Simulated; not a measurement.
A 4-atom cell of CaGaSiH started from a crystallographic database with hydrogen sites as listed at its r2SCAN geometry, run at 4 levels of theory. Non-magnetic throughout; all numbers are computed.

The LDA input:
```yaml
crystal:
  lattice:
    - [4.0679772948, 0.0, 0.0]
    - [-2.0339886474, 3.5229716793, 0.0]
    - [0.0, 0.0, 4.750859133]
  atoms:
    - { symbol: Ca, position: [0.3333333333, 0.6666666667, -0.0002642715] }
    - { symbol: Ga, position: [0.0, 0.0, 0.5569730064] }
    - { symbol: Si, position: [0.6666666667, 0.3333333333, 0.437513467] }
    - { symbol: H, position: [0.0, 0.0, 0.9212777982] }
kpoints:
  mp_grid: { grid: [12, 12, 6] }
  band_path:
    path:
      - [0.0, 0.0, 0.0]
      - [0.5, 0.0, 0.0]
      - [0.3333333333, 0.3333333333, 0.0]
      - [0.0, 0.0, 0.5]
      - [0.5, 0.0, 0.5]
      - [0.3333333333, 0.3333333333, 0.5]
      - [0.0, 0.5, 0.0]
    npoints: 1
hamiltonian:
  xc: lda
scf:
  occupations: { method: fixed }
  n_extra_bands: 5
output:
  forces: true
  stress: true
  eigenvalues: true
  write_density: true
  write_potential: true
  elf: true
  volumetric_format: npy
```

Main results, then, where recorded, the levels near the gap in eV from the Fermi energy (columns number the bands from 0), one row a point of the path (Γ, M, K, A, L, H, M):
```
Crystal: 4 atoms, lattice volume = 68.086 Å³
Symmetry: 6 space group operations
Space group: P3m1 (ITA 156)
```
```
Basis set: ecut = 420 eV, 1323 PW (Γ)
k-points: 100 of 864 (time reversal used)
SCF 1 converged in 6 iterations: F = -6105.633362 eV  dr2 = 6.76e-8
Free energy (F): -6105.633362 eV
Fermi energy:    7.984016 eV
--- Forces (eV/Å), atoms counted from 1 ---
  atom   1  Ca      0.00000      0.00000    -0.01914
  atom   2  Ga      0.00000      0.00000    -0.02695
  atom   3  Si      0.00000      0.00000    -0.06774
  atom   4  H       0.00000      0.00000      0.11376
--- Stress (GPa, compression-positive) ---
       -3.600168       0.000000       0.000000
        0.000000      -3.600168       0.000000
        0.000000       0.000000      -3.212358
  P = ⅓ Tr σ = -3.4709 GPa (-34.709 kbar)
```
```tsv
band_9	band_10	band_11	band_12	band_13	band_14	band_15	band_16
-10.854	-4.824	-2.333	-0.913	-0.913	0.948	2.824	2.824
-8.658	-7.376	-3.563	-2.108	-1.130	0.114	1.311	2.234
-7.999	-7.573	-4.462	-3.084	-1.034	0.344	2.027	3.147
-10.262	-6.942	-0.349	-0.349	0.000	1.277	1.277	1.345
-8.466	-6.864	-5.047	-2.326	-2.284	1.037	2.397	3.451
-7.611	-7.510	-4.842	-3.877	-2.006	1.427	3.403	3.487
-8.658	-7.376	-3.563	-2.108	-1.130	0.114	1.311	2.234
```

The LDA gap is indirect, 0.11 eV (A to M), below the direct gap of 1.24 eV at M.

PBE+SOC. Against the first input these blocks differ (the band path and keys that only write files left aside):
```yaml
hamiltonian:
  xc: pbe
scf:
  occupations: { method: fermi_dirac, width: 0.02 }
  n_extra_bands: 10
magnetization:
  noncollinear: true
  spin_orbit: true
```

```
Basis set: ecut = 420 eV, 1323 PW (Γ)
k-points: 100 of 864 (time reversal used)
SCF 1 converged in 8 iterations: F = -6253.178991 eV  dr2 = 3.62e-8
Free energy (F): -6253.178991 eV
Fermi energy:    8.269798 eV
--- Forces (eV/Å), atoms counted from 1 ---
  atom   1  Ca      0.00000      0.00000      0.01747
  atom   2  Ga      0.00000      0.00000    -0.08053
  atom   3  Si      0.00000      0.00000    -0.11143
  atom   4  H       0.00000      0.00000      0.17444
--- Stress (GPa, compression-positive) ---
        1.336898       0.000000       0.000000
        0.000000       1.336898       0.000000
        0.000000       0.000000       0.970623
  P = ⅓ Tr σ = 1.2148 GPa (12.148 kbar)
```
```tsv
band_18	band_19	band_20	band_21	band_22	band_23	band_24	band_25	band_26	band_27	band_28	band_29	band_30	band_31	band_32	band_33
-10.872	-10.872	-4.910	-4.910	-2.352	-2.352	-0.954	-0.954	-0.891	-0.891	0.999	0.999	2.802	2.802	2.838	2.838
-8.675	-8.675	-7.403	-7.403	-3.642	-3.642	-2.143	-2.143	-1.172	-1.172	0.143	0.143	1.366	1.366	2.281	2.281
-8.000	-7.996	-7.626	-7.617	-4.500	-4.467	-3.168	-3.164	-1.075	-1.065	0.385	0.389	2.070	2.072	3.224	3.225
-10.283	-10.283	-6.994	-6.994	-0.418	-0.418	-0.342	-0.342	-0.120	-0.120	1.305	1.305	1.335	1.335	1.470	1.470
-8.474	-8.474	-6.895	-6.895	-5.118	-5.118	-2.352	-2.352	-2.311	-2.311	1.054	1.054	2.463	2.463	3.528	3.528
-7.595	-7.593	-7.560	-7.546	-4.920	-4.913	-3.938	-3.902	-2.059	-2.054	1.508	1.517	3.483	3.489	3.555	3.560
-8.675	-8.675	-7.403	-7.403	-3.642	-3.642	-2.143	-2.143	-1.172	-1.172	0.143	0.143	1.366	1.366	2.281	2.281
```

The PBE+SOC gap is indirect, 0.26 eV (A to M), below the direct gap of 1.31 eV at M. The mean pressure at these positions is +1.21 GPa, compression counted positive.

Task: In the first input these blocks are replaced (the band path and keys that only write files left aside):
```yaml
hamiltonian:
  xc: r2scan
```
What comes out?

Result:
```
Basis set: ecut = 500 eV, 1763 PW (Γ)
k-points: 100 of 864 (time reversal used)
SCF 1 converged in 7 iterations: F = -6268.803451 eV  dr2 = 2.21e-8
Free energy (F): -6268.803451 eV
Fermi energy:    8.062959 eV
--- Forces (eV/Å), atoms counted from 1 ---
  atom   1  Ca      0.00000      0.00000      0.00205
  atom   2  Ga      0.00000      0.00000      0.00099
  atom   3  Si      0.00000      0.00000    -0.00826
  atom   4  H       0.00000      0.00000      0.00523
--- Stress (GPa, compression-positive) ---
       -0.065659       0.000000       0.000000
        0.000000      -0.065659       0.000000
        0.000000       0.000000       0.118701
  P = ⅓ Tr σ = -0.0042 GPa (-0.042 kbar)
```
```tsv
band_9	band_10	band_11	band_12	band_13	band_14	band_15	band_16
-11.211	-5.001	-2.257	-0.790	-0.790	1.429	3.176	3.176
-8.914	-7.563	-3.691	-2.119	-1.052	0.486	1.788	2.820
-8.198	-7.810	-4.490	-3.211	-0.962	0.738	2.564	3.738
-10.607	-7.137	-0.255	-0.255	0.000	1.667	1.667	2.042
-8.694	-7.051	-5.213	-2.313	-2.211	1.456	2.987	4.074
-7.767	-7.734	-5.005	-3.951	-1.977	2.042	4.056	4.082
-8.914	-7.563	-3.691	-2.119	-1.052	0.486	1.788	2.820
```
With r2SCAN the valence top lies at A and the conduction bottom at M, 0.49 eV higher; the smallest vertical gap, at M, is 1.54 eV. The mean stress is close to zero (0.00 GPa).

HSE06. Against the first input these blocks differ (the band path and keys that only write files left aside):
```yaml
kpoints:
  mp_grid: { grid: [6, 6, 4] }
hamiltonian:
  xc: hse06
```

```
Basis set: ecut = 420 eV, 1323 PW (Γ)
k-points: 24 of 144 (time reversal used)
SCF 1 stopped early in 5 iterations: F = -6253.043584 eV  dr2 = 5.77e-7
Exchange kernel: α = 0.2500, screened, ω = 0.2079 Å⁻¹, Wigner–Seitz truncation, v(0) = 1045.9043 eV·Å³, q-mesh 6×6×4
SCF 2 stopped early in 7 iterations: F = -6254.891838 eV  dr2 = 4.89e-7
hybrid outer 1: dexx = +1.391e-2 eV, tail = 3.10e-5 eV
SCF 3 converged in 5 iterations: F = -6254.891676 eV  dr2 = 2.56e-9
hybrid outer 2: dexx = +1.165e-6 eV, tail = 1.96e-8 eV, Δε = 2.70e-3 eV, ΔF = 5.68e-3 eV/Å
Free energy (F): -6254.891676 eV
Fermi energy:    7.893817 eV
--- Forces (eV/Å), atoms counted from 1 ---
  atom   1  Ca      0.00000      0.00000      0.01811
  atom   2  Ga      0.00000      0.00000    -0.05488
  atom   3  Si      0.00000      0.00000    -0.04936
  atom   4  H       0.00000      0.00000      0.08606
--- Stress (GPa, compression-positive) ---
        0.702205       0.000000       0.000000
        0.000000       0.702205       0.000000
        0.000000       0.000000       0.491963
  P = ⅓ Tr σ = 0.6321 GPa (6.321 kbar)
```
```tsv
band_9	band_10	band_11	band_12	band_13	band_14	band_15	band_16
-11.932	-5.359	-2.434	-0.788	-0.788	1.762	3.620	3.620
-9.471	-8.069	-3.906	-2.195	-1.073	0.748	2.094	3.006
-8.679	-8.347	-4.757	-3.370	-0.961	1.061	2.878	4.333
-11.257	-7.718	-0.239	-0.239	0.000	2.138	2.138	2.424
-9.223	-7.487	-5.583	-2.422	-2.383	1.728	3.372	4.760
-8.251	-8.183	-5.354	-4.170	-2.174	2.167	4.724	4.808
-9.471	-8.069	-3.906	-2.195	-1.073	0.748	2.094	3.006
```

HSE06 gives an indirect gap of 0.75 eV, from A to M; the least direct gap is 1.82 eV at M. With the atoms held, the mean pressure is +0.6 GPa (compression positive). (The program warns that its thresholds are loose for a hybrid's stress.)

The hybrids run on coarser meshes, which limits their stresses and small splittings of levels.

Totals of different functionals, or with and without spin-orbit coupling, can't be compared.

Only the levels marked +SOC include spin-orbit coupling.

The meshes of the hybrids are coarse, so their gaps aren't converged to the digits shown.

Time and hardware: 7 timed runs behind this (inputs of 4 atoms) took 15 s to 2.9 min of wall time each (median 39 s), on 2 threads of Arm Neoverse N1. Of these: LDA single point, 15 s; PBE band structure, 18 s; PBE relaxation, 18 s; r2SCAN single point, 39 s; r2SCAN relaxation, 48 s; HSE06 single point, 2.9 min. Launch command: `dft run input.yaml --threads 2 --pin off --max-ram 2211MiB --backend cpu --events-out ev --progress --plain --runs-dir out`. This isn't a like-for-like benchmark. The hosts were shared with other jobs. The program was a development build.
